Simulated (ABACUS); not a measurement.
# LaH3 under changes of volume

One of the cells (10.818 Å³/atom); the others are scaled copies at fixed shape and fractional positions:

```
La H
1.0
     0.00000    2.78648    2.78648
     2.78648    0.00000    2.78648
     2.78648    2.78648    0.00000
La H
1 3
Cartesian
  0.0000 0.0000 0.0000
  1.3932 1.3932 1.3932
  4.1797 4.1797 4.1797
  2.7865 2.7865 2.7865
```

The cell comes from a database or a generator and needn't be the stable form of this composition.

```yaml
Program: ABACUS 3.10.1
Functional: PBE
Potentials_or_basis: PseudoDojo NC SR 0.4.1 PBE standard
Cutoff: 1510 eV
Density_cutoff: 6041 eV
Basis: plane waves
k_mesh: 8 × 8 × 8
Occupations: fermi-dirac, width 0.05 eV
Spin: no spin polarisation
```

| volume (Å³/atom) | energy over the lowest point (meV/atom) | pressure (GPa) |
| --- | --- | --- |
| 10.169 | 9.24 | 5.1 |
| 10.385 | 3.69 | 3.1 |
| 10.601 | 0.69 | 1.3 |
| 10.818 | 0.00 | -0.3 |
| 11.034 | 1.40 | -1.8 |
| 11.250 | 4.71 | -3.1 |
| 11.467 | ? | ? |

What does the run at 11.467 Å³/atom give?

Energy over the lowest point 9.75 meV/atom; pressure -4.3 GPa.

Worked out: A Birch-Murnaghan fit of order 3 (a polynomial in V^(-2/3)) to the other rows has its minimum at 10.78 Å³/atom with B0 = V·E''(V) = 79 GPa and B' = 3.9. It gives 9.76 meV/atom at 11.467 Å³/atom, against the run's 9.75, and -dE/dV = -4.3 GPa, against -4.3.

Energies are extrapolated to zero smearing.

Cost: 7 timed runs behind this (PBE equation of state; inputs of 4 atoms) took 12 to 17 s of wall time each (median 15 s), on 4 MPI ranks of Intel Xeon at 2.6 GHz (Ice Lake). Launch command: `OMP_NUM_THREADS=1 mpirun -np 4 abacus > log`. The hosts were shared, so the times are rough.
